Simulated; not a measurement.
AlHO₂: checking a database structure before trusting its electric field gradients

The cell is a structure deposited in the COD, atoms as given.

```cif
data_AlHO2
_symmetry_space_group_name_H-M 'Pnma'
_symmetry_Int_Tables_number 62
_cell_length_a 9.3200
_cell_length_b 2.8120
_cell_length_c 4.3150
_cell_angle_alpha 90.000
_cell_angle_beta 90.000
_cell_angle_gamma 90.000
loop_
_atom_site_label
_atom_site_type_symbol
_atom_site_symmetry_multiplicity
_atom_site_Wyckoff_symbol
_atom_site_fract_x
_atom_site_fract_y
_atom_site_fract_z
Al Al 4 c 0.8572 0.2500 0.0447
H H 4 c 0.1200 0.2500 0.3500
O9 O 4 c 0.1975 0.2500 0.7069
O13 O 4 c 0.0535 0.2500 0.2005
```

One atom of each set is listed.

Computed with an electronic-structure code: DFT, PBE, plane waves and PAW, scalar-relativistic, 420 eV cutoff, Γ-centred 3×7×5 k-points, Fermi–Dirac smearing 0.02 eV.

Task: Do the atoms and the cell lie near the calculated equilibrium?

Result: No. The largest force is 5.8 eV/Å, on atom 5 (H: 1 O at 0.89 Å; also 3 O at 1.70–2.29 Å), and the pressure is 25.4 GPa, with principal stresses up to 35 GPa in size. Bonds to hydrogen as short as 0.89 Å are the usual result of locating hydrogen with X-rays, and they can account for much of this: hydrogen has to be relaxed before the gradients can be taken for those of the compound.

Time and hardware: the run behind this (16 atoms in its input) took 6 s of wall time on one thread of Intel Xeon 6975P-C (Granite Rapids), with a peak memory of 0.49 GiB. Command: `dft run input.yaml --threads 1 --pin off --max-ram 2560MiB --backend cpu --events-out ev --progress --plain --runs-dir out`. The host was shared with other jobs. The program was a development build.
